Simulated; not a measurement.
# TiAu (Pmma): a single-point run

Wanted: a converged single-point run for TiAu (Pmma), and a check of what comes out. The structure is shown as the input types it.

Method: DFT r2SCAN, scalar-relativistic, plane waves, PAW.

2 further runs of the same task are left out: 1 for a known fault of the program, 1 that didn't finish. Runs told in other sessions of the task aren't counted.

**1. The structure to begin with**

Symmetry: Pmma, No. 51, orthorhombic system. The conventional cell has a = 3.753 Å, b = 2.300 Å, c = 3.948 Å, α = 90.00°, β = 90.00°, γ = 90.00°. Au (site symmetry mm2) is surrounded by 8 Ti at 2.25 to 2.31 Å and 4 Au at 2.30 to 2.38 Å. Around Ti (site symmetry mm2) lie 8 Au at 2.25 to 2.31 Å and 4 Ti at 2.30 to 2.41 Å.

Coordinates:

```
CELL_PARAMETERS angstrom
3.75274 0.00000 0.00000
0.00000 2.29963 0.00000
0.00000 0.00000 3.94768
ATOMIC_POSITIONS crystal
Au 0.25000 0.50000 0.31554
Au 0.75000 0.50000 0.68446
Ti 0.25000 0.00000 0.80793
Ti 0.75000 0.00000 0.19207
```

**2. Input and run**

Input file input.yaml:

```yaml
crystal:
  lattice:
    - [3.75274443, 0.0, 0.0]
    - [0.0, 2.29963254, 0.0]
    - [0.0, 0.0, 3.94768094]
  atoms:
    - { symbol: Au, position: [0.25, 0.5, 0.3155384835] }
    - { symbol: Au, position: [0.75, 0.5, 0.6844615165] }
    - { symbol: Ti, position: [0.25, 0.0, 0.807932516] }
    - { symbol: Ti, position: [0.75, 0.0, 0.192067484] }
basis:
  ecutwfc: 500
  ecutrho_ratio: 4
kpoints:
  mp_grid: { grid: [8, 12, 8] }
hamiltonian:
  xc: r2scan
scf:
  occupations: { method: gaussian, width: 0.05 }
  max_iter: 50
output:
  forces: true
  stress: true
```

Run with:

```
$ dft run input.yaml --threads 4 --pin off --max-ram 7168MiB --backend cpu --events-out ev --progress --plain --runs-dir out
```

What happens when this is run?

This run ends as converged. It gives a pressure of 475 GPa and a largest force of 5.6 eV/Å, which is large; a structure far from rest gives such values too, whatever the setting.

The structure was scaled down until the atoms press into each other. The shortest distance in the input is 2.25 Å, between atoms 1 (Au) and 4 (Ti).

What to do: restore the intended size.

Run times: of two timed runs behind this (inputs of 4 atoms), the shorter needed 6.3 s of wall time and the longer 59 s, on 4 threads of Arm Neoverse V2. For example: r2SCAN single point, 59 s. The hosts were shared with other jobs. The program was a development build.
